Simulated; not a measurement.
Simulated. Plane-wave DFT: natural occupations of the f shells on orthogonalised atomic orbitals at the end of the run, rising, by spin; atoms or cell relaxed as the task says.

```
cell
1.0
     4.3190    0.0000    0.0000
     0.0000    4.3190    0.0000
     0.0000    0.0000    8.2589
B Eu Pd
1 2 6
Direct
  0.5000 0.5000 0.0000
  0.0000 0.0000 0.7404
  0.0000 0.0000 0.2596
  0.0000 0.5000 0.0000
  0.0000 0.5000 0.5000
  0.5000 0.5000 0.7420
  0.5000 0.5000 0.2580
  0.5000 0.0000 0.0000
  0.5000 0.0000 0.5000
```

Starting moments (μB): Eu number 1 7.21, Eu number 2 7.21; others 0.

| quantity | value |
| --- | --- |
| cell charge | 0 e |
| spin | collinear |
| scf start | atoms |
| lower state search | off |
| functional | PBE |
| wave cutoff | 420 eV |
| k mesh | 8, 8, 4 |
| k shift | 0, 0, 0 mesh steps |
| gaussian smearing | 0.05 eV |
| task | relax cell and atoms |

Q: How are the f shells occupied at the end?

A: 

```tsv
shell atom	shell element	shell spin	shell occupation 1 (e)	shell occupation 2 (e)	shell occupation 3 (e)	shell occupation 4 (e)	shell occupation 5 (e)	shell occupation 6 (e)	shell occupation 7 (e)
2	Eu	up	0.9	0.93	0.93	0.96	0.97	0.97	0.99
2	Eu	down	0.01	0.01	0.01	0.01	0.01	0.01	0.01
3	Eu	up	0.9	0.93	0.93	0.96	0.97	0.97	0.99
3	Eu	down	0.01	0.01	0.01	0.01	0.01	0.01	0.01
```

Caveats: 4f shell without a U, which puts 4f levels too near the Fermi level; occupations loosely converged; open f or d shells may hold a state above the lowest.

Cost: the PBE cell relaxation behind this (9 atoms in its input) took 89 s (wall time) on 8 threads of Arm Neoverse V2, with a peak memory of 1.5 GiB. Launch command: `dft run input.yaml --threads 8 --pin off --max-ram 14336MiB --backend cpu --events-out ev --progress --plain --runs-dir out`. The host was shared, and the program was a development build.
